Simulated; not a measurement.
# ScSi (Cmcm): band structure with PBEsol

Aim: the band structure of ScSi with PBEsol.

Everything below comes from runs of the program. Logs are shortened: lines on timing, memory, paths and dates and some standing lists are left out, and cuts for length are marked.

**1. Starting point**

It takes space group Cmcm (No. 63, orthorhombic). Conventional cell: a = 3.994 Å, b = 9.907 Å, c = 3.667 Å, α = 90.00°, β = 90.00°, γ = 90.00°. Sc (site symmetry m2m) is surrounded by 7 Si at 2.77 to 2.95 Å. Around Si (site symmetry m2m) lie 2 Si at 2.43 Å and 5 Sc at 2.77 to 2.78 Å.

The cell is a database's computed one.

**2. Band structure, PBEsol**

input.yaml reads:

```yaml
crystal:
  lattice:
    - [1.9969585645, -4.9534918553, 0.0]
    - [1.9969585645, 4.9534918553, 0.0]
    - [0.0, 0.0, 3.66744889]
  atoms:
    - { symbol: Sc, position: [0.86079297, 0.13920703, 0.25] }
    - { symbol: Sc, position: [0.13920703, 0.86079297, 0.75] }
    - { symbol: Si, position: [0.58056394, 0.41943606, 0.25] }
    - { symbol: Si, position: [0.41943606, 0.58056394, 0.75] }
hamiltonian:
  xc: pbesol
  pseudopotentials: { kind: paw }
kpoints:
  mp_grid: { grid: [7, 7, 7] }
  band_path:
    path:
      - [[0.0, 0.0, 0.0], [0.2906307847, 0.2906307847, 0.0], [0.0, 0.5, 0.0], [0.0, 0.5, 0.5], [0.2906307847, 0.2906307847, 0.5], [0.0, 0.0, 0.5], [0.0, 0.0, 0.0], [-0.5, 0.5, 0.0], [-0.2906307847, 0.7093692153, 0.0], [-0.2906307847, 0.7093692153, 0.5], [-0.5, 0.5, 0.5], [-0.5, 0.5, 0.0]]
      - [[0.0, 0.0, 0.5], [-0.5, 0.5, 0.5]]
    npoints: 14
scf:
  occupations: { method: fermi_dirac, width: 0.05 }
  n_extra_bands: 10
output:
  forces: true
  stress: true
  eigenvalues: true
  fatbands: true
```

Potentials or basis: built-in PAW.

Launch:

```sh
dft run input.yaml --threads 2 --pin off --max-ram 5632MiB --backend cpu --events-out ev --progress --plain --runs-dir out
```

The log of the run:

```text
Warning: RAYON_NUM_THREADS=2 ignored (pool sized by the plan → 2); use --threads N
scf.n_extra_bands = 10 over 15 filled bands (N_el = 30.0): the run solves 25 bands
Engine: dft, x86_64-unknown-linux-gnu
Pseudopotentials: kind: paw
Pseudopotential: Sc, paw, valence charge 11, recommended cutoff 420 eV (normal), Sc.paw
Pseudopotential: Si, paw, valence charge 4, recommended cutoff 420 eV (normal), Si.paw
Functional definition: PBEsol
  exchange = pbesol_x
  correlation = pbesol_c
Crystal: 4 atoms, lattice volume = 72.556 Å³
Basis set: ecut = 420 eV, 1411 PW (Γ), exchange–correlation on 72×72×50 points (8 copies of the dense FFT grid, shifted against one another)
Bands: 25, of which v1, the nominal top of the filled ones, is band 15 counted from 1 (14 counted from 0)
Symmetry: 8 space group operations
Space group: Cmcm (ITA 63), of the structure as read, at distance tolerance 4.2e-5 Å
k-points: 64 of 343
Non-local potential: Sc, projectors of the file, l = 0: 3, l = 1: 2, l = 2: 3, l = 3: 1
Non-local potential: Si, projectors of the file, l = 0: 2, l = 1: 2, l = 2: 2
PAW form: soft (Blöchl's): semilocal exchange-correlation on the pseudo side does not see the compensation charge
PAW frozen core: Sc, regenerated for the run's functional, and the local potential with it (the file was generated under x = pbe(κ = 0.804, μ = 0.2195149727645171), c = pbe(β = 0.06672455060314922))
PAW frozen core: Si, regenerated for the run's functional, and the local potential with it (the file was generated under x = pbe(κ = 0.804, μ = 0.2195149727645171), c = pbe(β = 0.06672455060314922))
PAW one-centre angular grid: Sc, 590 points (default); XC on 64 Gauss nodes
PAW one-centre angular grid: Si, 110 points (default); XC on 64 Gauss nodes
Initial density: superposition of atomic densities (neutral atoms: chi_scale 0, normalization atom), corrected by the library's trained network
Initial wavefunctions: pseudopotential atomic-orbital guess
Functional: x = pbesol(κ = 0.804, μ = 0.12345679012345678), c = pbesol(β = 0.046)
SCF iter   1: F=—  HF=-5469.346856 eV  |F-HF|=—  |Δ(HF+E_count)|=         —  Δρ=3.50e-3  dr2=7.08e-3  ethr=1.77e-3  ⟨swp⟩=5.1  Hψ=7542  notcnv=0  defer=36
preconditioner: auto → Kerker (q_TF=auto, 2.355 Å⁻¹)  [metal: Δε(μ)=0.017 eV  Ē_g=6.829 eV  σ=0.050 eV  W_gap=0.08  n_scr=12 (ndim 8)  ℏωp=16.3 eV  f_vac=0.000  D(μ)=2.77/eV (n_scr^D=26)]
SCF iter   2: F=—  HF=-5469.344958 eV  |F-HF|=—  |Δ(HF+E_count)|=   1.90e-3  Δρ=1.87e-3  dr2=2.29e-3  ethr=2.36e-5  ⟨swp⟩=2.5  Hψ=2917  notcnv=0  defer=134
SCF iter   3: F=—  HF=-5469.344498 eV  |F-HF|=—  |Δ(HF+E_count)|=   4.60e-4  Δρ=3.35e-4  dr2=1.41e-4  ethr=7.63e-6  ⟨swp⟩=3.0  Hψ=2436  notcnv=0  defer=134
SCF iter   4: F=—  HF=-5469.344470 eV  |F-HF|=—  |Δ(HF+E_count)|=   2.74e-5  Δρ=5.93e-5  dr2=3.10e-6  ethr=4.70e-7  ⟨swp⟩=2.0  Hψ=1844  notcnv=0  defer=134
SCF iter   5: F=—  HF=-5469.344460 eV  |F-HF|=—  |Δ(HF+E_count)|=   1.08e-5  Δρ=1.68e-5  dr2=1.83e-7  ethr=1.03e-8  ⟨swp⟩=2.6  Hψ=2222  notcnv=0  defer=134
SCF iter   6: F=-5469.344460 eV  HF=-5469.344460 eV  |F-HF|=7.57e-9  |Δ(HF+E_count)|=   4.05e-8  Δρ=4.48e-6  dr2=1.78e-8  ethr=3.33e-10  ⟨swp⟩=7.9  Hψ=5672  notcnv=0
SCF 1 converged in 6 iterations: F = -5469.344460 eV  dr2 = 1.78e-8
NSCF: frozen V_eff on 170 k-points
SCF converged after 6 iterations
Free energy (F): -5469.344460 eV
Harris-Foulkes:  -5469.344460 eV  (|F-HF|=7.57e-9)
Internal energy: -5469.322351 eV  (E = F + TS)
E sigma→0 (E₀):  -5469.333405 eV
Entropy (-TS):   -0.022109 eV (-5.527 meV/atom)
Fermi energy:    10.325794 eV
--- Per-component energies (eV) ---
  E_band       = -273.715337
  E_kinetic    = 607.013223
  E_local      = -1727.449409  (includes V_loc(G=0)·N_el)
  E_nonlocal   = 218.617940
  E_hartree    = 610.047428
  E_xc         = -319.495276
  E_vxc        = -355.311753  (∫ρ·V_xc dr)
  E_paw        = -2861.779456  (= ΣΔE_a)
  E_vpaw       = -236.682351  (= ΣTr[D̂ρ^β])
  E_aug_tail   = 0.000034  (compensation charges beyond the density's cutoff)
  E_ewald      = -1996.598007
  E_core_change = 0.321171  (= ΣΔE_core)
  E_smearing   = -0.022109  (= −TS)
  E_closure    = 0.000000  (closes the sum)
  Σ components = -5469.344460   (vs F -5469.344460, Δ=0.00e0)
--- Forces (eV/Å), atoms counted from 1 ---
  atom   1  Sc     0.00000000    -0.04693774     0.00000000
  atom   2  Sc    -0.00000000     0.04693774    -0.00000000
  atom   3  Si     0.00000000    -0.07450322     0.00000000
  atom   4  Si    -0.00000000     0.07450322    -0.00000000
  max |Σ_I F_I| component: 2.78e-17 eV/Å
--- Stress (GPa, compression-positive) ---
       -3.294501      -0.000000       0.000000
       -0.000000      -2.725070       0.000000
        0.000000       0.000000      -2.417668
  P = ⅓ Tr σ = -2.8124 GPa (-28.124 kbar)
--- Band table (eV; the first three rows and the last of 64) ---
  k-point 0: bands = ["-38.6766", "-38.6398", "-17.5290", "-17.4456", "-17.4103", "-17.4021", "-17.3165", "-17.3063", "-0.6190", "4.4218", "7.0977", "8.0861", "8.7503", "9.1526", "10.3516", "11.0035", "11.7143", "12.2178", "12.2421", "12.7437", "13.2402", "13.6944", "14.3075", "14.7715", "15.0903"]
  k-point 1: bands = ["-38.6738", "-38.6407", "-17.5173", "-17.4421", "-17.4125", "-17.4104", "-17.3263", "-17.3256", "-0.3942", "4.4778", "7.2370", "7.2587", "8.1015", "10.2126", "10.2422", "10.3146", "11.5561", "12.2633", "12.6594", "12.6991", "13.2641", "14.2246", "14.5738", "14.6957", "15.1290"]
  k-point 2: bands = ["-38.6666", "-38.6437", "-17.4852", "-17.4335", "-17.4332", "-17.4115", "-17.3734", "-17.3518", "0.2659", "4.0520", "6.3176", "7.6675", "8.1689", "9.4152", "9.5370", "10.2407", "12.0205", "12.4675", "12.7575", "13.0354", "13.3921", "14.0987", "14.5755", "15.1626", "15.3121"]
  k-point 63: bands = ["-38.6543", "-38.6525", "-17.5244", "-17.5139", "-17.4292", "-17.4100", "-17.3333", "-17.3234", "1.6459", "2.9561", "5.5213", "6.7195", "8.7031", "9.1192", "9.9373", "10.4677", "11.4813", "12.0912", "12.3907", "12.8292", "13.3995", "13.6866", "15.3268", "15.7282", "16.3502"]
```

Run time: 4.7 s. Hardware: 2 threads of Intel Xeon 6975P-C (Granite Rapids), shared host; peak memory 0.44 GiB.

What came out:

| Item | Value |
| --- | --- |
| Free energy | -5469.3445 eV |
| Pressure | -2.8 GPa |
| Largest force | 0.075 eV/Å |
| Band gap on the k mesh | none (metal or under the smearing width) |

Forces in eV/Å, atoms in the order of the input:
```
Sc   0.000 -0.047  0.000
Sc   0.000  0.047  0.000
Si   0.000 -0.075  0.000
Si   0.000  0.075  0.000
```

Stress tensor (GPa, compression positive):
```
-3.29  0.00  0.00
 0.00 -2.73  0.00
 0.00  0.00 -2.42
```

Levels at the corners of the path, in eV from the Fermi level:
```csv
point,band 12,band 13,band 14,band 15,band 16,band 17,band 18,band 19
Γ,-2.24,-1.58,-1.17,0.03,0.68,1.39,1.89,1.92
X,-2.18,-2.01,-1.87,0.45,0.66,1.24,1.62,1.91
S,-3.11,-2.17,-1.60,0.28,0.72,1.36,1.73,2.16
R,-3.36,-2.59,-2.59,-0.62,-0.62,2.38,2.38,3.11
A,-3.53,-2.64,-2.64,-0.30,-0.30,1.97,1.97,3.14
Z,-2.99,-1.80,-1.80,-1.18,-1.18,2.69,2.69,3.01
Γ,-2.24,-1.58,-1.17,0.03,0.68,1.39,1.89,1.92
Y,-1.75,-1.75,-1.02,-0.54,1.15,1.30,1.73,1.90
X1,-2.18,-2.01,-1.87,0.45,0.66,1.24,1.62,1.91
A1,-3.53,-2.64,-2.64,-0.30,-0.30,1.97,1.97,3.14
T,-4.30,-1.42,-1.42,-0.07,-0.07,1.38,1.38,2.20
Y,-1.75,-1.75,-1.02,-0.54,1.15,1.30,1.73,1.90
Z,-2.99,-1.80,-1.80,-1.18,-1.18,2.69,2.69,3.01
T,-4.30,-1.42,-1.42,-0.07,-0.07,1.38,1.38,2.20
```

Caveat: the PAW data sets come from PBE, with cores solved anew for the run's functional, which leaves a small shift of forces and pressure.
